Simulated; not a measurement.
Density of states of a CaGa$_{2}$ cell (a random packing of atoms, relaxed), per eV and atom, broadened by Gaussian smearing of width 0.1 eV and averaged over bins of 0.4 eV, from 8 eV under the Fermi level at most up to where the solved bands end.

Theory: DFT PBE, scalar-relativistic, plane waves, PAW.

Plane waves to 420 eV, a k mesh through Γ of 6×6×6 on the computed 9-atom cell and Gaussian smearing (0.10 eV); no spin polarisation.

```
Ca Ga
1.0
     6.03000   -0.87539    0.58435
    -0.81571    5.98678   -0.27477
     0.55703   -0.27280    5.94365
Ca Ga
3 6
Direct
  0.01758 0.79162 0.02786
  0.41367 0.87125 0.41239
  0.79853 0.42989 0.50242
  0.48189 0.13848 0.89469
  0.89498 0.95167 0.58567
  0.26731 0.35351 0.64831
  0.90746 0.25642 0.95611
  0.25711 0.36225 0.19555
  0.51372 0.69754 0.88258
```

| E − E_F (eV) | total | Ga 4p | Ga 4s | Ca 4s | Ca 3p |
| --- | --- | --- | --- | --- | --- |
| -7.85 | 0.170 | 0.061 | 0.100 | 0.006 | 0.001 |
| -7.45 | 0.212 | 0.080 | 0.120 | 0.008 | 0.002 |
| -7.05 | 0.134 | 0.052 | 0.074 | 0.005 | 0.001 |
| -6.65 | 0.201 | 0.079 | 0.112 | 0.007 | 0.002 |
| -6.25 | 0.197 | 0.080 | 0.105 | 0.008 | 0.001 |
| -5.85 | 0.288 | 0.110 | 0.162 | 0.009 | 0.002 |
| -5.45 | 0.277 | 0.101 | 0.161 | 0.009 | 0.002 |
| -5.05 | 0.283 | 0.096 | 0.172 | 0.008 | 0.002 |
| -4.65 | 0.320 | 0.115 | 0.184 | 0.011 | 0.002 |
| -4.25 | 0.171 | 0.069 | 0.093 | 0.005 | 0.001 |
| -3.85 | 0.164 | 0.077 | 0.078 | 0.004 | 0.001 |
| -3.45 | 0.146 | 0.082 | 0.053 | 0.006 | 0.001 |
| -3.05 | 0.218 | 0.142 | 0.055 | 0.014 | 0.001 |
| -2.65 | 0.293 | 0.223 | 0.036 | 0.023 | 0.002 |
| -2.25 | 0.449 | 0.362 | 0.040 | 0.028 | 0.004 |
| -1.85 | 0.468 | 0.372 | 0.048 | 0.024 | 0.004 |
| -1.45 | 0.537 | 0.432 | 0.052 | 0.019 | 0.004 |
| -1.05 | 0.510 | 0.406 | 0.044 | 0.016 | 0.003 |
| -0.65 | 0.465 | 0.356 | 0.042 | 0.017 | 0.002 |
| -0.25 | 0.508 | 0.367 | 0.044 | 0.023 | 0.002 |
| 0.15 | 0.453 | 0.298 | 0.041 | 0.025 | 0.002 |
| 0.55 | 0.527 | 0.302 | 0.063 | 0.029 | 0.001 |
| 0.95 | 0.516 | 0.259 | 0.053 | 0.033 | 0.001 |
| 1.35 | 0.635 | 0.258 | 0.065 | 0.041 | 0.001 |

The columns after the total are the largest Löwdin projections on the valence shells of the potentials, so they needn't add up, and the weight of a shell that a potential lacks goes to other orbitals. The cell has no gap on the mesh.

Cost: 2 runs of about 6.7 core-minutes in all (earlier runs that led there not counted), on Arm Neoverse V1 (shared hosts).